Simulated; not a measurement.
Crystal: NbRh.

```
Rh Nb
1.0
     2.84200    0.00000    0.00000
     0.00000    2.84200    0.00000
     0.00000    0.00000    3.80900
Rh Nb
1 1
Direct
  0.50000 0.50000 0.50000
  0.00000 0.00000 0.00000
```

- Program: an electronic-structure code
- Task: relaxation of cell and atoms
- Functional: RPBE
- Dispersion: D3(BJ)
- Potentials or basis: built-in PAW
- Cutoff: 420 eV (not typed: the program's choice for these potentials)
- k mesh: 9 × 9 × 7
- Occupations: fermi-dirac, width 0.05 eV
- Spin: no spin polarisation

At the start: volume 15.38 Å³/atom.

Q: Where does the relaxation end?

A: It ends after 6 steps and the volume is 13.44 Å³/atom (-12.6 %); space group P4/mmm (No. 123, to 0.05 Å).

The path:
```
step  energy change (eV)  largest force (eV/Å)  volume (Å³)
   1              0.0000                0.0000        30.77
   2             -0.4761                0.0000        26.65
   3             -0.4838                0.0000        26.91
   4             -0.4845                0.0000        26.88
   5             -0.4845                0.0000        26.88
   6             -0.4820                0.0000        26.88
```

Final structure:
```yaml
crystal:
  lattice:
    - [2.69365, 0.00000, 0.00000]
    - [0.00000, 2.69365, 0.00000]
    - [0.00000, 0.00000, 3.70423]
  atoms:
    - { symbol: Rh, position: [0.50000, 0.50000, 0.50000] }
    - { symbol: Nb, position: [0.00000, 0.00000, 0.00000] }
```

Caveat: the plane-wave basis is chosen anew once the cell has moved, so the energies of steps on either side of that aren't comparable; the volume moved by -13 % from the deposited cell, more than functionals usually miss; pairwise dispersion overbinds metals, which lowers pressure and volume; the PAW data sets come from PBE, with cores solved anew for the run's functional, which leaves a small shift of forces and pressure.

The RPBE+D3(BJ) cell relaxation behind this (2 atoms in its input) took 7.2 s of wall time on 2 threads of Arm Neoverse V1, with a peak memory of 0.34 GiB. The command was `dft run input.yaml --threads 2 --pin off --max-ram 5632MiB --backend cpu --events-out ev --progress --plain --runs-dir out`. The host was shared, and the program was a development build.
